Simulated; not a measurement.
## CaF2 (Fluorite): band structure with r2SCAN

Crystal: CaF2 (Fluorite).

```
Ca F
1.0
     0.00000    2.73100    2.73100
     2.73100    0.00000    2.73100
     2.73100    2.73100    0.00000
Ca F
1 2
Direct
  0.00000 0.00000 0.00000
  0.75000 0.75000 0.75000
  0.25000 0.25000 0.25000
```

```
Program             : unnamed code
Task                : band structure
Functional          : r2SCAN
Potentials or basis : all-electron LAPW, scalar-relativistic
Cutoff              : 240 eV (chosen from the basis error)
Basis error allowed : 0.002 eV/atom
k mesh              : 8 × 8 × 8
Occupations         : fermi-dirac, width 0.05 eV
Spin                : no spin polarisation
```

* Pressure: -1.1 GPa
* Band gap on the k mesh: 7.95 eV, indirect (least direct gap 8.21 eV)
* Band gap along the path: 7.95 eV, indirect (least direct gap 8.21 eV)

Levels at the corners of the path, in eV from the valence-band top:
| point | band 13 | band 14 | band 15 | band 16 | band 17 | band 18 | band 19 | band 20 |
| --- | --- | --- | --- | --- | --- | --- | --- | --- |
| Γ | -2.09 | -0.26 | -0.26 | -0.26 | 7.95 | 9.99 | 9.99 | 12.16 |
| X | -1.65 | -0.35 | -0.35 | 0.00 | 8.75 | 10.44 | 10.91 | 11.80 |
| W | -1.04 | -1.04 | -0.27 | -0.09 | 9.08 | 10.56 | 10.86 | 10.86 |
| K | -1.51 | -0.63 | -0.44 | -0.10 | 9.02 | 10.62 | 10.63 | 11.26 |
| Γ | -2.09 | -0.26 | -0.26 | -0.26 | 7.95 | 9.99 | 9.99 | 12.16 |
| L | -1.27 | -1.24 | -0.84 | -0.84 | 10.18 | 10.18 | 10.67 | 11.24 |
| U | -1.51 | -0.63 | -0.44 | -0.10 | 9.02 | 10.62 | 10.63 | 11.26 |
| W | -1.04 | -1.04 | -0.27 | -0.09 | 9.08 | 10.56 | 10.86 | 10.86 |

Wall time 6.7 s on 2 threads of Arm Neoverse V2, with other jobs on the host, peak memory 0.32 GiB.

r2SCAN opens gaps a little over a GGA but as a rule still falls short of measured ones.
